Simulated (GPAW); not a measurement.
## AgPd: single point with PBE

The system is AgPd.

```
Ag Pd
1.0
     1.41194    0.81519    4.63436
    -1.41194    0.81519    4.63436
     0.00000   -1.63037    4.63436
Ag Pd
1 1
Direct
  0.00000 0.00000 0.00000
  0.50000 0.50000 0.50000
```

The cell comes from a database or a generator and needn't be the stable form of this composition.

* Program: GPAW 26.7.0
* Task: single point
* Functional: PBE
* Potentials or basis: GPAW PAW data sets (gpaw-data 1.2.1)
* Cutoff: 600 eV
* Basis: pw
* k mesh: 11 × 11 × 11
* Occupations: fermi-dirac, width 0.05 eV
* Spin: no spin polarisation
* Maxiter: 150

```yaml
Pressure: 3.4 GPa
Band_gap_on_the_k_mesh: none (metal or under the smearing width)
```

Stress tensor (GPa, compression positive):
```
3.44 0.00 0.00
0.00 3.44 0.00
0.00 0.00 3.27
```

Levels at points of the mesh, in eV from the Fermi level:
```csv
k point,band 14,band 15,band 16,band 17,band 18,band 19,band 20,band 21
"(0.00, 0.00, 0.00)",-1.85,-1.85,-0.48,-0.48,0.56,5.69,16.44,17.19
```

Wall time 3.6 min on 1 thread of Arm Neoverse V1, on a shared host, peak memory 0.27 GiB.

Caveat: the program warned that so skewed a cell can give wrong results.
